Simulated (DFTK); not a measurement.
**Sn: equation of state with r2SCAN**

Crystal: Sn.

```
CELL_PARAMETERS angstrom
0.00000 3.23334 3.23334
3.23334 0.00000 3.23334
3.23334 3.23334 0.00000
ATOMIC_POSITIONS crystal
Sn 0.75000 0.75000 0.75000
Sn 0.50000 0.50000 0.50000
```

This isn't the form of Sn at room conditions, which is tetragonal (white tin).

```yaml
Program: DFTK 0.8.2
Task: equation of state
Functional: r2SCAN
Potentials_or_basis: cp2k.nc.sr.pbe.v0_1.largecore.gth (PBE, GTH)
Cutoff: 952 eV
k_mesh: 5 × 5 × 5
Occupations: fermi-dirac, width 0.05 eV
Spin: no spin polarisation
```

| Quantity | Value |
| --- | --- |
| Equilibrium volume | 36.55 Å³/atom (rough: see the caveat) |
| Bulk modulus | 38 GPa (rough) |

Energy against volume, from the lowest point:
```
volume (Å³/atom)  energy (meV/atom)
          31.775              92.09
          32.451              65.06
          33.127              43.20
          33.803              26.23
          34.479              13.66
          35.155               5.05
          35.831               0.00
```

Wall time 19 min on 1 thread of Intel(R) Xeon(R) Platinum 8259CL CPU @ 2.50GHz (Skylake/Cascade Lake), on a shared host, peak memory 1.8 GiB.

Caveat: the minimum lies near or beyond the end of the volumes run; GTH potentials come without recommended cutoffs, and this one wasn't checked for convergence; the potentials were made for another functional, which shifts forces and pressure.
